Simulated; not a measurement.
Li₃Pb: strain and displacement

```xyz
4
Lattice="0.0000 3.3435 3.3435 3.3435 0.0000 3.3435 3.3435 3.3435 0.0000" Properties=species:S:1:pos:R:3 pbc="T T T"
Li    3.3435    3.3435    3.3435
Li    1.6718    1.6718    1.6718
Li    5.0152    5.0152    5.0152
Pb    0.0000    0.0000    0.0000
```

Atoms are numbered in the order listed.

The cell is COD entry 1523128, as deposited and not checked against the literature; nothing was relaxed.

Spin–orbit coupling is left out, though it moves levels of the heavy atoms by tenths of an eV or more.

Computed with DFT, PBEsol, all-electron PAW with datasets made for the crystal, scalar-relativistic.

Settings: a Γ-centred 11×11×11 k mesh, Fermi–Dirac smearing of 0.05 eV, cutoff 260 eV (chosen by the program for this cell), no spin polarisation.

The unchanged cell is at -0.79 GPa.

In a metal, stresses and small energies carry noise from the k mesh.

x, y and z are the Cartesian axes of the cell as listed; fractional coordinates follow a strain, and an engineering shear is twice the off-diagonal strain component.

With equal xy, yz and zx engineering shear strains of -2 %: energy change +2 meV/atom; stress change (xx, yy, zz, yz, xz, xy) 0.03, 0.03, 0.03, 0.69, 0.69, 0.69 GPa, compression positive; change of the force on Li2 (0.013, 0.013, 0.013) eV/Å.

With equal xy, yz and zx engineering shear strains of -1 %: energy change under 1 meV/atom; stress change (xx, yy, zz, yz, xz, xy) 0.01, 0.01, 0.01, 0.34, 0.34, 0.34 GPa, compression positive.

Task: With this change (equal xy, yz and zx engineering shear strains of +1 %), what becomes of the energy and stress?

Result: Energy change under 1 meV/atom; stress change (xx, yy, zz, yz, xz, xy) 0.01, 0.01, 0.01, -0.32, -0.32, -0.32 GPa, compression positive.

Task: With this change (equal xy, yz and zx engineering shear strains of +2 %), what becomes of the energy and stress?

Result: Energy change +2 meV/atom; stress change (xx, yy, zz, yz, xz, xy) 0.03, 0.03, 0.03, -0.62, -0.62, -0.62 GPa, compression positive.

Cost: 5 timed runs behind this (inputs of 4 atoms) took 7 to 18 s of wall time each (median 18 s), on one thread of Arm Neoverse V1 or Intel Xeon 6975P-C (Granite Rapids). Launch command: `dft run input.yaml --threads 1 --pin off --max-ram 4096MiB --backend cpu --events-out ev --progress --plain --runs-dir out`. The hosts were shared, so the times are rough. The program was a development build.
